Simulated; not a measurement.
## CdS: changes ranked by their effect on the gap on the k mesh

```xyz
2
Lattice="0.0000 2.9100 2.9100 2.9100 0.0000 2.9100 2.9100 2.9100 0.0000" Properties=species:S:1:pos:R:3 pbc="T T T"
Cd    0.0000    0.0000    0.0000
S     4.3650    4.3650    4.3650
```

Atom numbers follow the list: Cd1, S2.

The cell is COD entry 1011260, as deposited and not checked against the literature; nothing was relaxed. It is an old determination, and later ones may differ.

Theory: DFT, PBE, all-electron LAPW, scalar-relativistic.

The runs use a Γ-centred 9×9×9 k mesh, Fermi–Dirac smearing of 0.03 eV, basis error target 0.5 meV/atom, no spin polarisation.

Semilocal functionals give too small gaps.

In this reference run the gap on the k mesh is 1.16 eV. Each change below is made alone, on the same k mesh, with fractional coordinates held unless an atom is moved; x, y and z are the Cartesian axes.

(1) One change shifts the gap on the k mesh by +0.49 eV. Which?
A. x and y strained by -1.5 %, z held
B. no relativity
C. spin-orbit coupling on
D. functional r2scan
E. functional lda
F. functional pbesol

Results:

(1) B. The others give: x and y strained by -1.5 %, z held, +0.05 eV; functional r2scan, +0.46 eV; functional pbesol, -0.14 eV; functional lda, -0.28 eV; spin-orbit coupling on, -0.01 eV.

Timing: 7 timed runs behind this (inputs of 2 atoms) took 21 s to 2 min of wall time each (median 22 s), on one thread of various AMD EPYC and Arm Neoverse processors. Launch command: `dft run input.yaml --threads 1 --pin off --max-ram 2048MiB --backend cpu --events-out ev --progress --plain --runs-dir out`. The hosts were shared, and the program was a development build.
